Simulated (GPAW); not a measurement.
# EuO (Fm-3m) in GPAW: convergence with plane-wave cutoff (eV)

Aim: find how far plane-wave cutoff (eV) must go before the results for EuO settle, at PBE. This setting moves, with any that are tied to it; all else stays.

Program: GPAW 26.7.0. These are calculated values, not measurements. Logs are shortened: lines on timing, memory, paths and dates and some standing lists are left out, and cuts for length are marked. The log counts tension as positive stress, the text compression.

### 1 The structure

It takes space group Fm-3m (No. 225, cubic). The conventional cell has a = 5.144 Å, b = 5.144 Å, c = 5.144 Å, α = 90.00°, β = 90.00°, γ = 90.00°. Around Eu (site symmetry m-3m) lie 6 O at 2.57 Å. Around O (site symmetry m-3m) lie 6 Eu at 2.57 Å.

### 2 With plane-wave cutoff (eV) 300

File run.py:

```python
from ase.dft.bandgap import bandgap
from ase.io import read, write
from ase.units import GPa
from gpaw import GPAW, PW

atoms = read('POSCAR')
atoms.set_initial_magnetic_moments([7.0, 0.0])

calc = GPAW(mode=PW(300),
            xc='PBE',
            kpts={'size': (7, 7, 7), 'gamma': True},
            occupations={'name': 'fermi-dirac', 'width': 0.05},
            nbands=25,
            convergence={'density': 1e-05, 'energy': 1e-05},
            maxiter=100,
            txt='gpaw.txt')
atoms.calc = calc
energy = atoms.get_potential_energy()
forces = atoms.get_forces()
stress = atoms.get_stress()
calc.write('gs.gpw')
write('result.traj', atoms)
print(f'Energy: {energy:.6f} eV')
print('Forces (eV/A):')
print(forces.round(4))
print('Stress (GPa):', (stress / GPa).round(3))
print('Moments:', calc.get_magnetic_moments().round(3))
print('Fermi level:', round(calc.get_fermi_level(), 4), 'eV')
print(f'Gap: {bandgap(calc)[0]:.4f} eV, direct: {bandgap(calc, direct=True)[0]:.4f} eV')
```

File POSCAR:

```
EuO
1.0
    0.0000000000      2.5719500000      2.5719500000
    2.5719500000      0.0000000000      2.5719500000
    2.5719500000      2.5719500000      0.0000000000
Eu O
1 1
Direct
    0.0000000000      0.0000000000      0.0000000000
    0.5000000000      0.5000000000      0.5000000000
```

Potentials or basis: GPAW PAW data sets (gpaw-data 1.2.1), pw.

Command:

```
$ OMP_NUM_THREADS=1 python run.py
```

gpaw.txt:

```text
__  _  _
 | _ |_)|_||  |
 |__||  | ||/\| - 26.7.0

Input parameters:
  mode=PW(ecut=300.0),
  convergence={'density': 1e-05, 'energy': 1e-05},
  kpts=MonkhorstPack(size=(7, 7, 7), gamma=True),
  maxiter=100,
  nbands=25,
  occupations=Occupations(name='fermi-dirac', width=0.05),
  xc=XC(name='PBE')

Diagonalizing LCAO Hamiltonian
Converting LCAO to pw mode

               O

       Eu

Atoms  # Å, Bohr magnetons
|   | symbol |        x |        y |        z |    initial magnetic moments |
|---|--------|----------|----------|----------|-----------------------------|
| 0 |     Eu | 0.000000 | 0.000000 | 0.000000 | ( 0.0000,  0.0000,  7.0000) |
| 1 |      O | 2.571950 | 2.571950 | 2.571950 | ( 0.0000,  0.0000,  0.0000) |

Unit cell  # Å
| periodic |        x |        y |        z |  lengths |    angles |
|----------|----------|----------|----------|----------|-----------|
|      yes | 0.000000 | 2.571950 | 2.571950 | 3.637287 | 60.000000 |
|      yes | 2.571950 | 0.000000 | 2.571950 | 3.637287 | 60.000000 |
|      yes | 2.571950 | 2.571950 | 0.000000 | 3.637287 | 60.000000 |

Number of symmetries: 48
Symmetry operations  # r_c * U_cc + t_c -> r_c
|    | kind |            matrix            |
|----|------|------------------------------|
|  0 |  σ   |  1, 0, 0,  1, 0,-1,  1,-1, 0 |
|  1 |  C2  |  1, 0, 0,  1,-1, 0,  1, 0,-1 |
|  2 |  E   |  1, 0, 0,  0, 1, 0,  0, 0, 1 |
|  3 |  σ   |  1, 0, 0,  0, 0, 1,  0, 1, 0 |
|  4 |  C4  |  1, 0,-1,  1, 0, 0,  1,-1, 0 |
|  5 |  S6  |  1, 0,-1,  1,-1, 0,  1, 0, 0 |
|  6 |  σ   |  1, 0,-1,  0, 1,-1,  0, 0,-1 |
|  7 |  C3  |  1, 0,-1,  0, 0,-1,  0, 1,-1 |
|  8 |  S6  |  1,-1, 0,  1, 0, 0,  1, 0,-1 |
|  9 |  C4  |  1,-1, 0,  1, 0,-1,  1, 0, 0 |
| 10 |  C3  |  1,-1, 0,  0,-1, 1,  0,-1, 0 |
| 11 |  σ   |  1,-1, 0,  0,-1, 0,  0,-1, 1 |
| 12 |  σ   |  0, 1, 0,  1, 0, 0,  0, 0, 1 |
| 13 |  C4  |  0, 1, 0,  0, 1,-1, -1, 1, 0 |
| 14 |  C3  |  0, 1, 0,  0, 0, 1,  1, 0, 0 |
| 15 |  S6  |  0, 1, 0, -1, 1, 0,  0, 1,-1 |
| 16 |  C2  |  0, 1,-1,  1, 0,-1,  0, 0,-1 |
| 17 |  σ   |  0, 1,-1,  0, 1, 0, -1, 1, 0 |
| 18 |  S4  |  0, 1,-1,  0, 0,-1,  1, 0,-1 |
| 19 |  C4  |  0, 1,-1, -1, 1, 0,  0, 1, 0 |
| 20 |  C3  |  0, 0, 1,  1, 0, 0,  0, 1, 0 |
| 21 |  σ   |  0, 0, 1,  0, 1, 0,  1, 0, 0 |
| 22 |  S6  |  0, 0, 1,  0,-1, 1, -1, 0, 1 |
| 23 |  C4  |  0, 0, 1, -1, 0, 1,  0,-1, 1 |
| 24 |  S4  |  0, 0,-1,  1, 0,-1,  0, 1,-1 |
| 25 |  C3  |  0, 0,-1,  0, 1,-1,  1, 0,-1 |
| 26 |  C2  |  0, 0,-1,  0,-1, 0, -1, 0, 0 |
| 27 |  S6  |  0, 0,-1, -1, 0, 0,  0,-1, 0 |
| 28 |  S4  |  0,-1, 1,  1,-1, 0,  0,-1, 0 |
| 29 |  C4  |  0,-1, 1,  0, 0, 1, -1, 0, 1 |
| 30 |  C2  |  0,-1, 1,  0,-1, 0,  1,-1, 0 |
| 31 |  σ   |  0,-1, 1, -1, 0, 1,  0, 0, 1 |
| 32 |  C3  |  0,-1, 0,  1,-1, 0,  0,-1, 1 |
| 33 |  S6  |  0,-1, 0,  0, 0,-1, -1, 0, 0 |
| 34 |  S4  |  0,-1, 0,  0,-1, 1,  1,-1, 0 |
| 35 |  C2  |  0,-1, 0, -1, 0, 0,  0, 0,-1 |
| 36 |  C2  | -1, 1, 0,  0, 1, 0,  0, 1,-1 |
| 37 |  S6  | -1, 1, 0,  0, 1,-1,  0, 1, 0 |
| 38 |  S4  | -1, 1, 0, -1, 0, 1, -1, 0, 0 |
[... 101 lines left out ...]
    |   2p |  4.000 |      -9.029 |    0.598 |
    |    s |        |       3.251 |    0.688 |
    |    p |        |      18.182 |    0.598 |
    |    d |        |       0.000 |    0.619 |

    Using partial waves for O as LCAO basis

Reference energy: -297121.663913  # eV

eigensolver:
  PPCG
  Converge bands: occupied
  niter=2

density mixing:
  MSR1-Mixer
  Pratt-step length: 0.05
  Maximum mixing coefficient: 0.75
  Old densities: 10
  SVD Regularization: 0.005
  Good broyden scale: 1.0
  Trust region scale: 1.0
  Backstep threshold: 4.0
  History deletion threshold: 6.0
  Fourier metric: weight=20.0, sigma=0.015

occupation numbers:
  Fermi-Dirac:
    width: 0.0500  # eV

poisson solver:
  ecut: 2400.0  # eV

xc functional:
  name: PBE with 2 nearest neighbor stencil

convergence criteria:
- Maximum integral of absolute [dens]ity change: 1e-05 electrons / valence electron
- Maximum [total energy] change in last 3 cyles: 1e-05 eV / valence electron
- Maximum integral of absolute [eigenst]ate change: 4e-08 eV^2 / valence electron
maximum number of iterations: 100

SCF iterations
|iter     | |      energy | eigst |  dens |  magmom |
|---------|-|-------------|-------|-------|---------|
|iter:   1| |  -15.158945 | -0.46 |       |  +7.0102|
|iter:   2| |  -13.984395 | -1.90 | -0.74 |  +6.9573|
|iter:   3| |  -13.649290 | -2.30 | -1.02 |  +6.9274|
|iter:   4| |  -13.493594 | -2.07 | -1.19 |  +6.9142|
|iter:   5| |  -13.434099 | -3.18 | -1.30 |  +6.8994|
|iter:   6| |  -13.410434 | -2.96 | -1.56 |  +6.8931|
|iter:   7| |  -13.410231 | -4.52 | -1.99 |  +6.9046|
|iter:   8| |  -13.411392 | -3.82 | -2.12 |  +6.9470|
|iter:   9| |  -13.411697 | -5.73 | -2.60 |  +6.9593|
|iter:  10| |  -13.411868 | -5.49 | -2.81 |  +6.9674|
|iter:  11| |  -13.411885c| -7.00 | -3.53 |  +6.9663|
|iter:  12| |  -13.411893c| -7.40c| -3.76 |  +6.9642|
|iter:  13| |  -13.411894c| -8.44c| -4.37 |  +6.9637|
|iter:  14| |  -13.411894c| -8.39c| -4.98 |  +6.9637|
|iter:  15| |  -13.411893c| -8.87c| -5.46c|  +6.9637|

Converged in 15 steps
Energy contributions relative to reference atoms: (reference = -297121.663913)

Energy contributions:
  Kinetic:          -9.298672
  Coulomb:          14.687360
  Zero:              0.153848
  External:          0.000000
  Xc:              -18.948736
  Entropy:          -0.011386
  Spinorbit:         0.000000
  ----------------------------
  Free energy:     -13.417586
  Extrapolated:    -13.411893

dipole moment: (-28.617266, -28.617266, -28.617266)  # |e|*Ang

Total magnetic moment: (0.000000, 0.000000, 6.963650)

Local magnetic moments
|        x |        y |         z |
|----------|----------|-----------|
| 0.000000 | 0.000000 |  6.553710 |  # Eu   0
| 0.000000 | 0.000000 | -0.065673 |  # O    1

Fermi level: 10.714
Eigenvalues  # (at kpt = [0.000, 0.000, 0.000])
| band index |      eig [eV] | occ [0-1] |      eig [eV] | occ [0-1] |
|------------|---------------|-----------|---------------|-----------|
|          0 |       -30.863 |     1.000 |       -27.826 |     1.000 |
|        ... |               |           |               |           |
|          3 |        -9.264 |     1.000 |        -6.936 |     1.000 |
|          4 |        -9.264 |     1.000 |        -6.936 |     1.000 |
|          5 |         6.747 |     1.000 |         6.834 |     1.000 |
|          6 |         6.757 |     1.000 |         6.845 |     1.000 |
|          7 |         6.757 |     1.000 |         6.845 |     1.000 |
|          8 |         9.969 |     1.000 |        11.000 |     0.003 |
|          9 |        10.004 |     1.000 |        13.352 |     0.000 |
|         10 |        10.450 |     0.995 |        13.352 |     0.000 |
|         11 |        10.450 |     0.995 |        13.352 |     0.000 |
|         12 |        10.450 |     0.995 |        14.291 |     0.000 |
|         13 |        10.731 |     0.416 |        15.235 |     0.000 |
|         14 |        10.732 |     0.409 |        15.235 |     0.000 |
|         15 |        10.732 |     0.409 |        15.235 |     0.000 |
|         16 |        12.274 |     0.000 |        15.308 |     0.000 |
|         17 |        12.274 |     0.000 |        15.308 |     0.000 |
|        ... |               |           |               |           |
|         24 |        31.041 |     0.000 |        31.760 |     0.000 |

No gap
No difference between direct/indirect transitions

Forces  # eV/Ang
|       x |       y |       z |
|---------|---------|---------|
| 0.00000 | 0.00000 | 0.00000 |  # Eu   0
| 0.00000 | 0.00000 | 0.00000 |  # O    1

Stress tensor  # eV/Ang^3
|         x |         y |         z |
|-----------|-----------|-----------|
|  0.545552 |  0.000000 | -0.000000 |
|  0.000000 |  0.545552 | -0.000000 |
| -0.000000 | -0.000000 |  0.545552 |

# Writing to gs.gpw (mode='')
```

stdout:

```text
Energy: -13.411893 eV
Forces (eV/A):
[[0. 0. 0.]
 [0. 0. 0.]]
Stress (GPa): [87.407 87.407 87.407 -0.    -0.     0.   ]
Moments: [ 6.554 -0.066]
Fermi level: 10.7139 eV
Gap: 0.0000 eV, direct: 0.0000 eV
```

It took 16 s on 1 thread of Arm Neoverse V2, shared host; peak memory 0.15 GiB.

What came out:

```
Free energy            : -13.4176 eV
Pressure               : -87.4 GPa
Band gap on the k mesh : none (metal or under the smearing width)
Net moment             : 6.96 μB per cell
Site moments           : Eu +6.55; O -0.07 μB
```

### 3 With plane-wave cutoff (eV) 350

run.py, as its differences from that of step 2:

```diff
@@ -8,3 +8,3 @@
 
-calc = GPAW(mode=PW(300),
+calc = GPAW(mode=PW(350),
             xc='PBE',
```

POSCAR is that of step 2.

Potentials or basis: GPAW PAW data sets (gpaw-data 1.2.1), pw.

Command:

```
$ OMP_NUM_THREADS=1 python run.py
```

It took 17 s on 1 thread of Arm Neoverse V2, shared host; peak memory 0.15 GiB.

What came out:

| Property | Result |
| --- | --- |
| Free energy | -16.8504 eV |
| Pressure | -58.5 GPa |
| Band gap on the k mesh | none (metal or under the smearing width) |
| Net moment | 6.97 μB per cell |
| Site moments | Eu +6.57; O -0.07 μB |

### 4 With plane-wave cutoff (eV) 400

run.py, as its differences from that of step 3:

```diff
@@ -8,3 +8,3 @@
 
-calc = GPAW(mode=PW(350),
+calc = GPAW(mode=PW(400),
             xc='PBE',
```

POSCAR is that of step 3.

Command:

```
$ OMP_NUM_THREADS=1 python run.py
```

It took 24 s on 1 thread of Arm Neoverse V2, shared host; peak memory 0.16 GiB.

Results:

```
Free energy            : -18.7236 eV
Pressure               : -37.9 GPa
Band gap on the k mesh : none (metal or under the smearing width)
Net moment             : 6.97 μB per cell
Site moments           : Eu +6.58; O -0.07 μB
```

### 5 With plane-wave cutoff (eV) 500

run.py, as its differences from that of step 4:

```diff
@@ -8,3 +8,3 @@
 
-calc = GPAW(mode=PW(400),
+calc = GPAW(mode=PW(500),
             xc='PBE',
```

POSCAR is that of step 4.

Command:

```
$ OMP_NUM_THREADS=1 python run.py
```

Run time: 23 s. Hardware: 1 thread of Arm Neoverse V2, shared host; peak memory 0.17 GiB.

Results:

| Quantity | Value |
| --- | --- |
| Free energy | -20.2304 eV |
| Pressure | -14.2 GPa |
| Band gap on the k mesh | none (metal or under the smearing width) |
| Net moment | 6.97 μB per cell |
| Site moments | Eu +6.59; O -0.07 μB |

### 6 With plane-wave cutoff (eV) 600

run.py, as its differences from that of step 5:

```diff
@@ -8,3 +8,3 @@
 
-calc = GPAW(mode=PW(500),
+calc = GPAW(mode=PW(600),
             xc='PBE',
```

POSCAR is that of step 5.

Potentials or basis: GPAW PAW data sets (gpaw-data 1.2.1), pw.

Command:

```
$ OMP_NUM_THREADS=1 python run.py
```

Wall time 37 s (1 thread of Arm Neoverse V2, shared host); peak memory 0.18 GiB.

It converged, with:

- Free energy: -20.5739 eV
- Pressure: -6.6 GPa
- Band gap on the k mesh: none (metal or under the smearing width)
- Net moment: 6.97 μB per cell
- Site moments: Eu +6.59; O -0.07 μB

### 7 With plane-wave cutoff (eV) 700

run.py, as its differences from that of step 6:

```diff
@@ -8,3 +8,3 @@
 
-calc = GPAW(mode=PW(600),
+calc = GPAW(mode=PW(700),
             xc='PBE',
```

POSCAR is that of step 6.

Command:

```
$ OMP_NUM_THREADS=1 python run.py
```

Run time: 43 s. Hardware: 1 thread of Arm Neoverse V2, shared host; peak memory 0.2 GiB.

It converged, with:

```
Free energy            : -20.6574 eV
Pressure               : -4.7 GPa
Band gap on the k mesh : none (metal or under the smearing width)
Net moment             : 6.97 μB per cell
Site moments           : Eu +6.59; O -0.07 μB
```

### 8 With plane-wave cutoff (eV) 800

run.py, as its differences from that of step 7:

```diff
@@ -8,3 +8,3 @@
 
-calc = GPAW(mode=PW(700),
+calc = GPAW(mode=PW(800),
             xc='PBE',
```

POSCAR is that of step 7.

Command:

```
$ OMP_NUM_THREADS=1 python run.py
```

Wall time 46 s (1 thread of Arm Neoverse V2, shared host); peak memory 0.21 GiB.

Results (log left out):

- Free energy: -20.6773 eV
- Pressure: -3.9 GPa
- Band gap on the k mesh: none (metal or under the smearing width)
- Net moment: 6.97 μB per cell
- Site moments: Eu +6.59; O -0.07 μB

### 9 With plane-wave cutoff (eV) 1000

run.py, as its differences from that of step 8:

```diff
@@ -8,3 +8,3 @@
 
-calc = GPAW(mode=PW(800),
+calc = GPAW(mode=PW(1000),
             xc='PBE',
```

POSCAR is that of step 8.

Potentials or basis: GPAW PAW data sets (gpaw-data 1.2.1), pw.

Command:

```
$ OMP_NUM_THREADS=1 python run.py
```

Wall time 64 s (1 thread of Arm Neoverse V2, shared host); peak memory 0.25 GiB.

Results (log left out):

```yaml
Free_energy: -20.6810 eV
Pressure: -3.9 GPa
Band_gap_on_the_k_mesh: none (metal or under the smearing width)
Net_moment: 6.97 μB per cell
Site_moments: Eu +6.59; O -0.07 μB
```

### 10 With plane-wave cutoff (eV) 1200

run.py, as its differences from that of step 9:

```diff
@@ -8,3 +8,3 @@
 
-calc = GPAW(mode=PW(1000),
+calc = GPAW(mode=PW(1200),
             xc='PBE',
```

POSCAR is that of step 9.

Command:

```
$ OMP_NUM_THREADS=1 python run.py
```

It took 87 s on 1 thread of Arm Neoverse V2, shared host; peak memory 0.28 GiB.

It converged, with:

| Quantity | Value |
| --- | --- |
| Free energy | -20.6839 eV |
| Pressure | -3.8 GPa |
| Band gap on the k mesh | none (metal or under the smearing width) |
| Net moment | 6.97 μB per cell |
| Site moments | Eu +6.59; O -0.07 μB |

### 11 Result

| plane-wave cutoff (eV) | energy less the tightest run, at zero smearing (meV/atom) | pressure (GPa) | largest site moment (μB) | SCF cycles | CPU time (s) | peak memory (GiB) |
| --- | --- | --- | --- | --- | --- | --- |
| 300 | 3633.28 | -87.41 | 6.55 | 15 | 16 | 0.15 |
| 350 | 1916.75 | -58.47 | 6.57 | 15 | 17 | 0.15 |
| 400 | 980.15 | -37.93 | 6.58 | 15 | 24 | 0.16 |
| 500 | 226.78 | -14.19 | 6.59 | 15 | 23 | 0.17 |
| 600 | 55.02 | -6.63 | 6.59 | 15 | 37 | 0.18 |
| 700 | 13.26 | -4.67 | 6.59 | 15 | 43 | 0.2 |
| 800 | 3.34 | -3.90 | 6.59 | 15 | 46 | 0.21 |
| 1000 | 1.47 | -3.85 | 6.59 | 15 | 64 | 0.25 |
| 1200 | 0.00 | -3.77 | 6.59 | 15 | 87 | 0.28 |

Against the tightest run, the pressure stays within 0.1 GPa from 1000 on; the largest site moment stays within 0.02 μB from 400 on. Not settled before the last step: the energy (to 1 meV/atom). The tightest run that finished is the yardstick and may itself not be fully converged.

Caveats: one-centre terms of the f shell are cut off; spin-orbit coupling is left out, which moves the levels of the heavy elements; a cell with one magnetic atom can't hold antiferromagnetic order, which such compounds often take; without U or exact exchange the f levels are misplaced, which can close gaps and shift moments and volumes.
